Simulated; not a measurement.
TlBr:

```
Tl Br
1.0
     3.98000    0.00000    0.00000
     0.00000    3.98000    0.00000
     0.00000    0.00000    3.98000
Tl Br
1 1
Direct
  0.00000 0.00000 0.00000
  0.50000 0.50000 0.50000
```

| Quantity | Value |
| --- | --- |
| Program | unnamed code |
| Task | relaxation of cell and atoms |
| Functional | PBEsol |
| Potentials or basis | all-electron LAPW, scalar-relativistic |
| Basis error allowed | 0.001 eV/atom |
| k mesh | 7 × 7 × 7 |
| Occupations | fermi-dirac, width 0.05 eV |
| Spin | no spin polarisation |

At the start: volume 31.52 Å³/atom.

Question: Where does the relaxation end?

Answer: Over 5 steps the energy falls by 5.9 meV/atom and the volume is 29.99 Å³/atom (-4.9 %); space group Pm-3m (No. 221, to 0.05 Å).

The path:
| step | energy change (eV) | largest force (eV/Å) | volume (Å³) |
| --- | --- | --- | --- |
| 1 | 0.0000 | 0.0000 | 63.04 |
| 2 | -0.0098 | 0.0000 | 61.23 |
| 3 | -0.0119 | 0.0000 | 59.84 |
| 4 | -0.0119 | 0.0000 | 59.98 |
| 5 | -0.0119 | 0.0000 | 59.98 |

Final structure:
```
Tl Br
1.0
     3.91453    0.00000    0.00000
     0.00000    3.91453    0.00000
     0.00000    0.00000    3.91453
Tl Br
1 1
Direct
  0.00000 0.00000 0.00000
  0.50000 0.50000 0.50000
```

Run time: the PBEsol cell relaxation behind this (2 atoms in its input) took 31 s on one thread of Arm Neoverse N1, with a peak memory of 0.28 GiB. The command was `dft run input.yaml --threads 1 --pin off --max-ram 3072MiB --backend cpu --events-out ev --progress --plain --runs-dir out`. The host was shared, so the time is rough. The program was a development build.
